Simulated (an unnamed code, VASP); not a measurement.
One calculation of NbH2, two programs

The input INCAR:

```
ALGO = Fast
EDIFF = 1E-7
ENCUT = 520
GGA = PE
ISIF = 2
ISMEAR = -1
LASPH = True
LCHARG = True
LELF = True
LREAL = False
LVHAR = True
LWAVE = False
NBANDS = 14
NELM = 100
PREC = Accurate
SIGMA = 0.05
```

KPOINTS

```
k-points
0
Gamma
  15 15 15
```

File POSCAR:

```
NbH2
1.0
    0.0000000000      2.2815000000      2.2815000000
    2.2815000000      0.0000000000      2.2815000000
    2.2815000000      2.2815000000      0.0000000000
Nb H
1 2
Direct
    0.0000000000      0.0000000000      0.0000000000
    0.2500000000      0.2500000000      0.2500000000
    0.7500000000      0.7500000000      0.7500000000
```

Input for the unnamed code:

```yaml
crystal:
  lattice:
    - [0.0, 2.2815, 2.2815]
    - [2.2815, 0.0, 2.2815]
    - [2.2815, 2.2815, 0.0]
  atoms:
    - { symbol: Nb, position: [0.0, 0.0, 0.0] }
    - { symbol: H, position: [0.25, 0.25, 0.25] }
    - { symbol: H, position: [0.75, 0.75, 0.75] }
kpoints:
  mp_grid: { grid: [15, 15, 15] }
  band_path:
    path:
      - [0.0, 0.0, 0.0]
      - [0.5, 0.0, 0.5]
      - [0.625, 0.25, 0.625]
      - [0.375, 0.375, 0.75]
      - [0.0, 0.0, 0.0]
      - [0.5, 0.5, 0.5]
      - [0.5, 0.25, 0.75]
      - [0.5, 0.0, 0.5]
    npoints: 8
scf:
  occupations: { method: fermi_dirac, width: 0.05 }
hamiltonian:
  xc: pbe
  pseudopotentials: { kind: all_electron, lapw: { basis_error: 0.001 } }
output:
  forces: true
  stress: true
  eigenvalues: true
  populations: true
  dos: { projected: true, de: 0.2, e_range: [-14, 8] }
```

Alike in both runs: task single point; functional PBE; k mesh 15 × 15 × 15; occupations fermi-dirac, width 0.05 eV; no spin polarisation.

|  | VASP | unnamed code |
| --- | --- | --- |
| version | VASP 6.6.1 | unnamed code |
| potentials or method | VASP PAW PBE potentials, release 64 (Nb_sv, H) | all-electron LAPW, scalar-relativistic |
| plane-wave cutoff (eV) | 520 | see its input |

```tsv
	VASP	unnamed code	unnamed code less VASP
pressure (GPa)	-0.8	-0.4	+0.41
```

The unnamed code ran all-electron here, so the differences hold the error of VASP's frozen core and of both bases.
